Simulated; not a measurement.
## Band transport in CaF2

Computed with an electronic-structure code, DFT PBEsol, scalar-relativistic, plane waves, PAW. Cutoff 420 eV, 8×8×8 k-points (Γ-centred), Gaussian smearing of 0.02 eV. No spin polarisation.

Equilibrium structure at this level:
```
Ca F
1.0
     0.00000    2.71029    2.71029
     2.71029    0.00000    2.71029
     2.71029    2.71029    0.00000
Ca F
1 2
Direct
  0.00000 0.00000 0.00000
  0.25000 0.25000 0.25000
  0.75000 0.75000 0.75000
```

Constant relaxation time and rigid bands. The levels are interpolated over the whole zone and filled by a Fermi function at the stated temperature, with the chemical potential set by the electron count. The Kohn–Sham gap on the mesh is 7.25 eV and isn't corrected.

Question: Give the Seebeck coefficient (μV/K; xx, yy, zz) and the conductivity masses (m_e; principal values, sorted) at 300 K against doping (cm⁻³).

Answer:
```
doping S              m*
n 1e18  -417 -417 -417  0.56 0.56 0.56
n 1e19  -225 -225 -225  0.56 0.56 0.56
n 1e20     -75 -75 -75  0.57 0.57 0.57
n 1e21     -17 -17 -17  0.68 0.68 0.68
p 1e18     749 749 749  2.03 2.03 2.03
p 1e19     551 551 551  2.03 2.03 2.03
p 1e20     354 354 354  2.03 2.03 2.03
p 1e21     170 170 170  2.09 2.09 2.09
```

Question: At 10¹⁸ cm⁻³, which carrier is lighter?

Answer: Electrons, 0.56 against 2.03 m_e (harmonic means of the principal values).

Cost: 1 run of about 4.1 core-minutes, on Arm Neoverse V1 (shared hosts).